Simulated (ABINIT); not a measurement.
TlCl:

```
CELL_PARAMETERS angstrom
3.83400 0.00000 0.00000
0.00000 3.83400 0.00000
0.00000 0.00000 3.83400
ATOMIC_POSITIONS crystal
Tl 0.00000 0.00000 0.00000
Cl 0.50000 0.50000 0.50000
```

Base run:

| Quantity | Value |
| --- | --- |
| Program | ABINIT 10.8.3 (patched build) |
| Functional | revPBE |
| Potentials or basis | JTH PAW PBE v2.0 |
| Cutoff | 680 eV |
| k mesh | 7 × 7 × 7 |
| Occupations | fermi-dirac, width 0.05 eV |
| Spin | no spin polarisation |

Its results: pressure 2.6 GPa.

Q: The run is repeated on the same cell with these changes: functional from revPBE to PBEsol. What comes out?

A: Pressure -1.7 GPa.

PBEsol binds more tightly than revPBE, so the same cell stands under less pressure.

Caveats: the PAW data sets were made with another functional, which shifts forces and pressure a little.

Wall time of the runs with 2 atoms in the input: revPBE band structure, 73 s; PBEsol band structure, 96 s. They ran on one thread of Intel Xeon Platinum 8375C (Ice Lake). Each time covers all that its run computed. The hosts were shared with other jobs.
